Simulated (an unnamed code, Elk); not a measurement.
Cost and result for the band gap of RaF2

Symmetry: Fm-3m, No. 225, cubic system. Conventional cell: a = 6.368 Å, b = 6.368 Å, c = 6.368 Å, α = 90.00°, β = 90.00°, γ = 90.00°. Ra (site symmetry m-3m) has 8 F at 2.76 Å as nearest neighbours. F (site symmetry -43m) is surrounded by 4 Ra at 2.76 Å.

| rung | level | program and potentials | cutoff (eV) | k mesh | task | spin | core time | chip | band gap (eV) | notes |
| --- | --- | --- | --- | --- | --- | --- | --- | --- | --- | --- |
| GGA | PBE | unnamed code, all-electron LAPW, scalar-relativistic | - | 4 × 4 × 4 | single point | off | 2.3 s | Intel Xeon 6975P-C Granite Rapids | 6.07 | mesh may miss the edge |
| GGA | PBEsol | unnamed code, all-electron LAPW, scalar-relativistic | - | 5 × 5 × 5 | band structure | off | 7.8 s | Intel Xeon 6975P-C Granite Rapids | 5.94 | from the band path |
| GGA | PBEsol | Elk, all-electron APW+lo | - | 6 × 6 × 6 | bands dos | off | - | AMD EPYC 7R13 Zen 3 | 5.95 | from the band path |
| GGA | PBE | Elk, all-electron APW+lo | - | 6 × 6 × 6 | bands dos | off | - | AMD EPYC 7R13 Zen 3 | 6.08 | from the band path |
| GGA | PBEsol | unnamed code, all-electron LAPW, relativistic spinors | - | 5 × 5 × 5 | band structure | SOC, no magnetisation | 51 s | Intel Xeon 6975P-C Granite Rapids | 5.73 | from the band path |
| GGA | BLYP | Elk, all-electron APW+lo | - | 6 × 6 × 6 | bands dos | off | - | AMD EPYC 7R13 Zen 3 | 6.14 | from the band path |
| GGA | PBE | Elk, all-electron APW+lo | - | 5 × 5 × 5 | bands dos | off | - | AMD EPYC 7R43 Zen 3 | 6.08 | from the band path |
| GGA | RPBE | Elk, all-electron APW+lo | - | 6 × 6 × 6 | bands dos | off | - | AMD EPYC 7R13 Zen 3 | 6.36 | from the band path |
| LDA | LDA | Elk, all-electron APW+lo | - | 6 × 6 × 6 | bands dos | off | - | AMD EPYC 7R13 Zen 3 | 5.71 | from the band path |
| model potential | TB-mBJ | Elk, all-electron APW+lo | - | 6 × 6 × 6 | bands dos | off | - | AMD EPYC 7R13 Zen 3 | 9.35 | from the band path |

Times are single runs on shared hosts, so they are rough; meshes, cutoffs and the tasks' sizes weigh on the time. Gaps are the least found on the k mesh or the band path, and a mesh can miss the band edges. The cell comes from a database and isn't always the measured one. Meshes differ between rows, which moves values too. All levels ran on this one cell, unrelaxed unless noted. Meshes are those of the run's cell of 3 atoms unless a note names another. Runs on faulty files, with rough fits or with known faults for this quantity aren't shown.

By rung: LDA 5.71; GGA 5.94 to 6.36; GGA with SOC 5.73; model potential 9.35 (eV).
